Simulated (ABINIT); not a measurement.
# AgI (Fm-3m) in ABINIT: equation of state

How stiff is AgI in PBE, and what volume does it want? The cell is scaled to several volumes.

Everything below comes from runs of ABINIT 10.8.3 (patched build). Logs are shortened: lines on timing, memory, paths and dates and some standing lists are left out, and cuts for length are marked. The log counts tension as positive stress, the text compression.

### 1 The crystal as given

Symmetry: Fm-3m, No. 225, cubic system. The conventional cell has a = 6.169 Å, b = 6.169 Å, c = 6.169 Å, α = 90.00°, β = 90.00°, γ = 90.00°. Around I (site symmetry m-3m) lie 6 Ag at 3.08 Å. Ag (site symmetry m-3m) is surrounded by 6 I at 3.08 Å.

Measurements of this composition are mostly on another form, of space group No. 229.

### 2 Equation of state, PBE

Input file run.abi:

```
ndtset 7
getwfk -1
scalecart1 3*0.9795861087
scalecart2 3*0.9864848297
scalecart3 3*0.9932883884
scalecart4 3*1.0000000000
scalecart5 3*1.0066227096
scalecart6 3*1.0131594038
scalecart7 3*1.0196128224

pp_dirpath "./"
pseudos "I.GGA_PBE-JTH.xml, Ag.GGA_PBE-JTH.xml"

acell 4.3621417331 4.3621417331 4.3621417331 Angstrom
rprim
     0.0000000000     0.7071067812     0.7071067812
     0.7071067812     0.0000000000     0.7071067812
     0.7071067812     0.7071067812     0.0000000000
ntypat 2
znucl 53 47
natom 2
typat 1 2
xred
     0.5000000000     0.5000000000     0.5000000000
     0.0000000000     0.0000000000     0.0000000000

ecut 17.0
pawecutdg 34.0

kptopt 1
ngkpt 8 8 8
nshiftk 1
shiftk 0.0 0.0 0.0

ixc 11

nband 13
occopt 3
tsmear 0.00183747

nstep 100
tolvrs 1.0e-9

iomode 3
prtwf 1
prtden 0
prteig 0
prtebands 0
```

Potentials or basis: JTH PAW PBE v2.0.

Run with:

```
> abinit run.abi > log 2>&1
```

run.abo:

```text
.Version 10.8.3 of ABINIT
 DATASET    1 : space group Fm -3 m (#225); Bravais cF (face-center cubic)
================================================================================
 Values of the parameters that define the memory need for DATASET  1.
     intxc =       0    ionmov =       0      iscf =      17    lmnmax =      18
     lnmax =       6     mgfft =      30  mpssoang =       3    mqgrid =    3001
     natom =       2  nloc_mem =       2    nspden =       1   nspinor =       1
    nsppol =       1      nsym =      48    n1xccc =       1    ntypat =       2
    occopt =       3   xclevel =       2
       mpw =        1283          nfft =       27000          nkpt =          29
 PAW method is used; the additional fine FFT grid is defined by:
   mgfftf=        45    nfftf =     91125
================================================================================
================================================================================
[... 71 lines left out ...]
 DATASET    7 : space group Fm -3 m (#225); Bravais cF (face-center cubic)
================================================================================
 Values of the parameters that define the memory need for DATASET  7.
     intxc =       0    ionmov =       0      iscf =      17    lmnmax =      18
     lnmax =       6     mgfft =      32  mpssoang =       3    mqgrid =    3001
     natom =       2  nloc_mem =       2    nspden =       1   nspinor =       1
    nsppol =       1      nsym =      48    n1xccc =       1    ntypat =       2
    occopt =       3   xclevel =       2
       mpw =        1424          nfft =       32768          nkpt =          29
 PAW method is used; the additional fine FFT grid is defined by:
   mgfftf=        48    nfftf =    110592
================================================================================
================================================================================

--------------------------------------------------------------------------------
------------- Echo of variables that govern the present computation ------------
--------------------------------------------------------------------------------
 -outvars: echo values of preprocessed input variables --------
            acell      8.2432531980E+00  8.2432531980E+00  8.2432531980E+00 Bohr
              amu      1.26904470E+02  1.07868200E+02
             ecut      1.70000000E+01 Hartree
           getwfk          -1
              ixc          11
           jdtset        1    2    3    4    5    6    7
         kptrlatt        8    0    0      0    8    0      0    0    8
          kptrlen1     6.45998106E+01
          kptrlen2     6.50547538E+01
          kptrlen3     6.55034215E+01
          kptrlen4     6.59460256E+01
          kptrlen5     6.63827670E+01
          kptrlen6     6.68138360E+01
          kptrlen7     6.72394133E+01
            natom           2
            nband          13
           ndtset           7
            ngfft1         30      30      30
            ngfft2         32      32      32
            ngfft3         32      32      32
            ngfft4         32      32      32
            ngfft5         32      32      32
            ngfft6         32      32      32
            ngfft7         32      32      32
          ngfftdg1         45      45      45
          ngfftdg2         45      45      45
          ngfftdg3         45      45      45
          ngfftdg4         45      45      45
          ngfftdg5         45      45      45
          ngfftdg6         45      45      45
          ngfftdg7         48      48      48
             nkpt          29
            nstep         100
             nsym          48
           ntypat           2
           occopt           3
        pawecutdg      3.40000000E+01 Hartree
         pawxcdev           0
           prtden           0
        prtebands           0
           prteig           0
            rprim1     0.0000000000E+00  6.9267198023E-01  6.9267198023E-01
                       6.9267198023E-01  0.0000000000E+00  6.9267198023E-01
                       6.9267198023E-01  6.9267198023E-01  0.0000000000E+00
            rprim2     0.0000000000E+00  6.9755011263E-01  6.9755011263E-01
                       6.9755011263E-01  0.0000000000E+00  6.9755011263E-01
                       6.9755011263E-01  6.9755011263E-01  0.0000000000E+00
            rprim3     0.0000000000E+00  7.0236095512E-01  7.0236095512E-01
                       7.0236095512E-01  0.0000000000E+00  7.0236095512E-01
                       7.0236095512E-01  7.0236095512E-01  0.0000000000E+00
            rprim4     0.0000000000E+00  7.0710678120E-01  7.0710678120E-01
                       7.0710678120E-01  0.0000000000E+00  7.0710678120E-01
                       7.0710678120E-01  7.0710678120E-01  0.0000000000E+00
            rprim5     0.0000000000E+00  7.1178974407E-01  7.1178974407E-01
                       7.1178974407E-01  0.0000000000E+00  7.1178974407E-01
                       7.1178974407E-01  7.1178974407E-01  0.0000000000E+00
            rprim6     0.0000000000E+00  7.1641188486E-01  7.1641188486E-01
                       7.1641188486E-01  0.0000000000E+00  7.1641188486E-01
                       7.1641188486E-01  7.1641188486E-01  0.0000000000E+00
            rprim7     0.0000000000E+00  7.2097514092E-01  7.2097514092E-01
                       7.2097514092E-01  0.0000000000E+00  7.2097514092E-01
                       7.2097514092E-01  7.2097514092E-01  0.0000000000E+00
          spgroup         225
           tolvrs      1.00000000E-09
           tsmear      1.83747000E-03 Hartree
            typat      1  2
           useylm           1
           xangst1     3.0215333523E+00  3.0215333523E+00  3.0215333523E+00
                       0.0000000000E+00  0.0000000000E+00  0.0000000000E+00
           xangst2     3.0428124572E+00  3.0428124572E+00  3.0428124572E+00
                       0.0000000000E+00  0.0000000000E+00  0.0000000000E+00
           xangst3     3.0637980341E+00  3.0637980341E+00  3.0637980341E+00
                       0.0000000000E+00  0.0000000000E+00  0.0000000000E+00
           xangst4     3.0845000000E+00  3.0845000000E+00  3.0845000000E+00
                       0.0000000000E+00  0.0000000000E+00  0.0000000000E+00
           xangst5     3.1049277478E+00  3.1049277478E+00  3.1049277478E+00
                       0.0000000000E+00  0.0000000000E+00  0.0000000000E+00
           xangst6     3.1250901811E+00  3.1250901811E+00  3.1250901811E+00
                       0.0000000000E+00  0.0000000000E+00  0.0000000000E+00
           xangst7     3.1449957507E+00  3.1449957507E+00  3.1449957507E+00
                       0.0000000000E+00  0.0000000000E+00  0.0000000000E+00
            xcart1     5.7098705162E+00  5.7098705162E+00  5.7098705162E+00
                       0.0000000000E+00  0.0000000000E+00  0.0000000000E+00
            xcart2     5.7500821967E+00  5.7500821967E+00  5.7500821967E+00
                       0.0000000000E+00  0.0000000000E+00  0.0000000000E+00
            xcart3     5.7897391894E+00  5.7897391894E+00  5.7897391894E+00
                       0.0000000000E+00  0.0000000000E+00  0.0000000000E+00
            xcart4     5.8288602354E+00  5.8288602354E+00  5.8288602354E+00
                       0.0000000000E+00  0.0000000000E+00  0.0000000000E+00
            xcart5     5.8674630841E+00  5.8674630841E+00  5.8674630841E+00
                       0.0000000000E+00  0.0000000000E+00  0.0000000000E+00
            xcart6     5.9055645610E+00  5.9055645610E+00  5.9055645610E+00
                       0.0000000000E+00  0.0000000000E+00  0.0000000000E+00
            xcart7     5.9431806360E+00  5.9431806360E+00  5.9431806360E+00
                       0.0000000000E+00  0.0000000000E+00  0.0000000000E+00
             xred      5.0000000000E-01  5.0000000000E-01  5.0000000000E-01
                       0.0000000000E+00  0.0000000000E+00  0.0000000000E+00
            znucl       53.00000   47.00000

================================================================================

 chkinp: Checking input parameters for consistency, jdtset=   1.

 chkinp: Checking input parameters for consistency, jdtset=   2.
[... 40 lines left out ...]
 getcut: wavevector=  0.0000  0.0000  0.0000  ngfft=  45  45  45
         ecut(hartree)=     34.000   => boxcut(ratio)=   2.07590

--- Pseudopotential description ------------------------------------------------
- pspini: atom type   1  psp file is ./I.GGA_PBE-JTH.xml
 Pseudopotential format is: paw10
 basis_size (lnmax)=  4 (lmn_size=  8), orbitals=   0   0   1   1
 Spheres core radius: rc_sph= 2.30022271
 Shapefunction is SIN type: shapef(r)=[sin(pi*r/rshp)/(pi*r/rshp)]**2
 Radius for shape functions =  2.10879093
 Compensation charge density is not taken into account in XC energy/potential

- pspini: atom type   2  psp file is ./Ag.GGA_PBE-JTH.xml
 Pseudopotential format is: paw10
 basis_size (lnmax)=  6 (lmn_size= 18), orbitals=   0   0   1   1   2   2
 Spheres core radius: rc_sph= 2.51516130
 Shapefunction is BESSEL type: shapef(r,l)=aa(1,l)*jl(q(1,l)*r)+aa(2,l)*jl(q(2,l)*r)
 Radius for shape functions =  2.20290272
 Compensation charge density is not taken into account in XC energy/potential

   2.22430729E+03                                ecore*ucvol(ha*bohr**3)
--------------------------------------------------------------------------------

[... 1246 lines left out ...]
-Cartesian components of stress tensor (GPa)         [Pressure= -1.7884E+00 GPa]
- sigma(1 1)=  1.78843351E+00  sigma(3 2)=  0.00000000E+00
- sigma(2 2)=  1.78843351E+00  sigma(3 1)=  0.00000000E+00
- sigma(3 3)=  1.78843351E+00  sigma(2 1)=  0.00000000E+00

== END DATASET(S) ==============================================================
================================================================================

 -outvars: echo values of variables after computation  --------
            acell      8.2432531980E+00  8.2432531980E+00  8.2432531980E+00 Bohr
           etotal1    -4.9897538241E+01
           etotal2    -4.9898076317E+01
           etotal3    -4.9898372060E+01
           etotal4    -4.9898456525E+01
           etotal5    -4.9898353871E+01
           etotal6    -4.9898088615E+01
           etotal7    -4.9897682344E+01
            fcart1    -0.0000000000E+00 -0.0000000000E+00 -0.0000000000E+00
                      -0.0000000000E+00 -0.0000000000E+00 -0.0000000000E+00
            fcart2    -0.0000000000E+00 -0.0000000000E+00 -0.0000000000E+00
                      -0.0000000000E+00 -0.0000000000E+00 -0.0000000000E+00
            fcart3    -0.0000000000E+00 -0.0000000000E+00 -0.0000000000E+00
                      -0.0000000000E+00 -0.0000000000E+00 -0.0000000000E+00
            fcart4    -0.0000000000E+00 -0.0000000000E+00 -0.0000000000E+00
                      -0.0000000000E+00 -0.0000000000E+00 -0.0000000000E+00
            fcart5    -0.0000000000E+00 -0.0000000000E+00 -0.0000000000E+00
                      -0.0000000000E+00 -0.0000000000E+00 -0.0000000000E+00
[... 38 lines left out ...]
                       0.0000000000E+00  0.0000000000E+00  0.0000000000E+00
           xangst1     3.0215333523E+00  3.0215333523E+00  3.0215333523E+00
                       0.0000000000E+00  0.0000000000E+00  0.0000000000E+00
           xangst2     3.0428124572E+00  3.0428124572E+00  3.0428124572E+00
                       0.0000000000E+00  0.0000000000E+00  0.0000000000E+00
           xangst3     3.0637980341E+00  3.0637980341E+00  3.0637980341E+00
                       0.0000000000E+00  0.0000000000E+00  0.0000000000E+00
           xangst4     3.0845000000E+00  3.0845000000E+00  3.0845000000E+00
                       0.0000000000E+00  0.0000000000E+00  0.0000000000E+00
           xangst5     3.1049277478E+00  3.1049277478E+00  3.1049277478E+00
                       0.0000000000E+00  0.0000000000E+00  0.0000000000E+00
           xangst6     3.1250901811E+00  3.1250901811E+00  3.1250901811E+00
                       0.0000000000E+00  0.0000000000E+00  0.0000000000E+00
           xangst7     3.1449957507E+00  3.1449957507E+00  3.1449957507E+00
                       0.0000000000E+00  0.0000000000E+00  0.0000000000E+00
             xred      5.0000000000E-01  5.0000000000E-01  5.0000000000E-01
                       0.0000000000E+00  0.0000000000E+00  0.0000000000E+00
 Calculation completed.
```

It took 1.8 min on 1 thread of Arm Neoverse V1, shared host; peak memory 0.16 GiB.

What came out:

```yaml
Equilibrium_volume: 29.30 Å³/atom
Bulk_modulus: 35 GPa
Pressure_derivative_of_the_bulk_modulus: 5.6
```

Energy against volume, from the lowest point:
| volume (Å³/atom) | energy (meV/atom) |
| --- | --- |
| 27.586 | 12.49 |
| 28.173 | 5.17 |
| 28.759 | 1.15 |
| 29.346 | 0.00 |
| 29.933 | 1.40 |
| 30.520 | 5.01 |
| 31.107 | 10.53 |

Caveat: pressures at fixed basis lie under the slope of the energies.
